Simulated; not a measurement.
## ZrO₂ (P4_2/nmc): r²SCAN against PBEsol and LDA

```
CELL_PARAMETERS angstrom
3.60146 0.00000 0.00000
0.00000 3.60146 0.00000
0.00000 0.00000 5.22813
ATOMIC_POSITIONS crystal
Zr 0.00000 0.00000 0.00000
Zr 0.50000 0.50000 0.50000
O 0.00000 0.50000 0.19678
O 0.00000 0.50000 0.69678
O 0.50000 0.00000 0.30322
O 0.50000 0.00000 0.80322
```

This cell (11.30 Å³ an atom) was relaxed by PAW under r²SCAN, and each functional gets its own cell relaxed so. Quantity: elastic moduli (Hill averages, relaxed ions; θ_D from sound speeds over directions).

Runs: (1) r²SCAN, all-electron LAPW, scalar-relativistic; k mesh 6×6×4, strains of ±0.008, fixed occupations, basis error target 0.5 meV/atom. (2) PBEsol, all-electron LAPW, scalar-relativistic; k mesh 6×6×4, strains of ±0.003, fixed occupations, basis error target 0.5 meV/atom. (3) LDA, all-electron LAPW, scalar-relativistic; k mesh 6×6×4, strains of ±0.003, fixed occupations, basis error target 0.5 meV/atom.

Under r²SCAN: B = 187 GPa, G = 70.1 GPa, C11 = 374 GPa, C33 = 297 GPa, C44 = 26.5 GPa, ν = 0.334, θ_D = 470 K.

Problem. Which way does PBEsol move the volume, and by how much?

Solution. a = 3.584, c = 5.177 Å, 11.09 Å³ an atom: 1.9 % smaller.

Problem. What does PBEsol give for these quantities?

Solution. 

```
quantity    r²SCAN    PBEsol     change
       B   187 GPa   190 GPa       +1 %
       G  70.1 GPa  74.6 GPa       +6 %
     C11   374 GPa   371 GPa  under 1 %
     C33   297 GPa   308 GPa       +4 %
     C44  26.5 GPa  31.9 GPa      +20 %
       ν     0.334     0.326       -2 %
     θ_D     470 K     491 K       +4 %
```

Problem. Which way does LDA move the volume, and by how much?

Solution. a = 3.557, c = 5.111 Å, 10.78 Å³ an atom: 4.6 % smaller.

Problem. What does LDA give for these quantities?

Solution. 

```
quantity    r²SCAN       LDA  change
       B   187 GPa   210 GPa   +12 %
       G  70.1 GPa  91.1 GPa   +30 %
     C11   374 GPa   400 GPa    +7 %
     C33   297 GPa   355 GPa   +20 %
     C44  26.5 GPa  47.2 GPa   +78 %
       ν     0.334     0.311    -7 %
     θ_D     470 K     550 K   +17 %
```

Caveats: this form is stable only when hot or under pressure; cold crystals distort or take another structure.

Wall times with 6 atoms in the input: r2SCAN elastic-constant run, 13 min on 2 threads of Intel Xeon 6975P-C (Granite Rapids); LDA elastic-constant run, 18 min on 2 threads of AMD EPYC 7R43 (Zen 3); PBEsol elastic-constant run, 21 min on 2 threads of Arm Neoverse V1. Launch command: `dft run input.yaml --threads 2 --pin off --max-ram 6144MiB --backend cpu --events-out ev --progress --plain --runs-dir out`. Each time covers all that its run computed. The hosts were shared with other jobs. The program was a development build.
